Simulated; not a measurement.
**H interstitial in AlAs**

Theory: DFT PBE, scalar-relativistic, plane waves, PAW. Run with 420 eV cutoff, 3×3×3 k-mesh, Gaussian smearing of 0.01 eV, collinear spin in charge 0 alone.

Host crystal, relaxed:

```
CELL_PARAMETERS angstrom
4.04165 0.00000 0.00000
-2.02083 3.50017 0.00000
0.00000 0.00000 6.64117
ATOMIC_POSITIONS crystal
Al 0.33333 0.66667 0.00070
Al 0.66667 0.33333 0.50070
As 0.33333 0.66667 0.37530
As 0.66667 0.33333 0.87530
```

Supercell of 16 atoms, rows in host cell vectors: 0 0 -1; 2 0 0; -2 -2 0. Atoms relax at the host's cell, keeping the symmetry that the supercell leaves at the site. The cell is small, so energies carry finite-size errors of tenths of an eV. The host's Kohn–Sham gap is 1.70 eV.

Defect: H interstitial, charge +1.

Command:

```bash
dft run input.yaml --threads 4 --pin off --max-ram 10240MiB --backend cpu --events-out ev --progress --plain --runs-dir out
```

The input:

```yaml
crystal:
  lattice:
    - [0.0, 0.0, -6.6411715134]
    - [8.0833077205, 0.0, 0.0]
    - [-4.0416538602, -7.0003498325, 0.0]
  atoms:
    - { symbol: Al, position: [0.989438036, 0.8375204627, 0.1624795373] }
    - { symbol: Al, position: [0.989438036, 0.3249590745, 0.1624795373] }
    - { symbol: Al, position: [0.989438036, 0.8375204627, 0.6750409255] }
    - { symbol: Al, position: [0.988637801, 0.3333333333, 0.6666666667] }
    - { symbol: Al, position: [0.4950288781, 0.1657294161, 0.3314588323] }
    - { symbol: Al, position: [0.4832543362, 0.6666666667, 0.3333333333] }
    - { symbol: Al, position: [0.4950288781, 0.1657294161, 0.8342705839] }
    - { symbol: Al, position: [0.4950288781, 0.6685411677, 0.8342705839] }
    - { symbol: As, position: [0.6158426252, 0.8325062761, 0.1674937239] }
    - { symbol: As, position: [0.6158426252, 0.3349874478, 0.1674937239] }
    - { symbol: As, position: [0.6158426252, 0.8325062761, 0.6650125522] }
    - { symbol: As, position: [0.6159713876, 0.3333333333, 0.6666666667] }
    - { symbol: As, position: [0.1206515042, 0.1689803498, 0.3379606996] }
    - { symbol: As, position: [0.1091413446, 0.6666666667, 0.3333333333] }
    - { symbol: As, position: [0.1206515042, 0.1689803498, 0.8310196502] }
    - { symbol: As, position: [0.1206515042, 0.6620393004, 0.8310196502] }
    - { symbol: H, position: [0.9535405718, 0.0, 0.0] }
  host:
    lattice:
      - [4.0416538602, 0.0, 0.0]
      - [-2.0208269301, 3.5001749163, 0.0]
      - [0.0, 0.0, 6.6411715134]
    atoms:
      - { symbol: Al, position: [0.3333333333, 0.6666666667, 0.0006951204] }
      - { symbol: Al, position: [0.6666666667, 0.3333333333, 0.5006951204] }
      - { symbol: As, position: [0.3333333333, 0.6666666667, 0.3753048796] }
      - { symbol: As, position: [0.6666666667, 0.3333333333, 0.8753048796] }
total_charge: 1
basis:
  ecutwfc: 420
  xc_grid: 2
kpoints:
  mp_grid: { grid: [3, 3, 3], shift: [0.0, 0.0, 0.0] }
hamiltonian:
  xc: pbe
scf:
  occupations: { method: gaussian, width: 0.01 }
output:
  forces: true
  stress: false
  eigenvalues: true
  charged_corrections:
    defect_position: [0.82142857, 0.0, 0.0]
    epsilon: [[11.2462, 0.0, 0.0], [0.0, 11.2462, 0.0], [0.0, 0.0, 12.0316]]
  write_density: true
  write_potential: true
  elf: true
  volumetric_format: npy
relax:
  adjacent_minimum: "off"
  f_tol: 0.025
  max_steps: 45
```

From the output:

```
Warning: RAYON_NUM_THREADS=4 ignored (pool sized by the plan → 4); use --threads N
Crystal: 17 atoms, lattice volume = 375.797 Å³
Basis set: ecut = 420 eV, 7313 PW (Γ), exchange–correlation on 90×120×120 points (8 copies of the dense FFT grid, shifted against one another)
Bands: 89, of which v1, the nominal top of the filled ones, is band 72 counted from 1 (71 counted from 0)
Symmetry: 6 space group operations
Space group: P3m1 (ITA 156), of the structure as read, at distance tolerance 7.2e-5 Å
k-points: 7 of 27 (time reversal used)
relax step   1: F+E_penalty+E_count = -43176.73128953 eV  Δ(F+E_penalty+E_count) = +0.000e0 eV  max|allowed force component| = 5.801e-1 eV/Å  Δτ_max = 0.0000 Å
relax step   2: F+E_penalty+E_count = -43176.92958927 eV  Δ(F+E_penalty+E_count) = -1.983e-1 eV  max|allowed force component| = 6.157e-1 eV/Å  Δτ_max = 0.1947 Å
relax step   3: F+E_penalty+E_count = -43177.07652909 eV  Δ(F+E_penalty+E_count) = -1.469e-1 eV  max|allowed force component| = 4.710e-1 eV/Å  Δτ_max = 0.1956 Å
relax step   4: F+E_penalty+E_count = -43177.15356339 eV  Δ(F+E_penalty+E_count) = -7.703e-2 eV  max|allowed force component| = 2.302e-1 eV/Å  Δτ_max = 0.2000 Å
relax step   5: F+E_penalty+E_count = -43177.18675360 eV  Δ(F+E_penalty+E_count) = -3.319e-2 eV  max|allowed force component| = 1.344e-1 eV/Å  Δτ_max = 0.1950 Å
relax step   6: F+E_penalty+E_count = -43177.18796824 eV  Δ(F+E_penalty+E_count) = -1.215e-3 eV  max|allowed force component| = 1.442e-2 eV/Å  Δτ_max = 0.0218 Å
relax step   7: F+E_penalty+E_count = -43177.18796915 eV  Δ(F+E_penalty+E_count) = -9.160e-7 eV  max|allowed force component| = 1.428e-2 eV/Å  Δτ_max = 0.0000 Å
SCF converged after 3 iterations
Free energy (F): -43177.187969 eV
E sigma→0 (E₀):  -43177.187969 eV
Fermi energy:    5.961425 eV
```

The relaxation gained 0.46 eV in 7 steps. The run took 89 s on 4 threads of Intel(R) Xeon(R) Processor @ 2.50GHz (Skylake/Cascade Lake), with other jobs on the host, peak memory 1.1 GiB.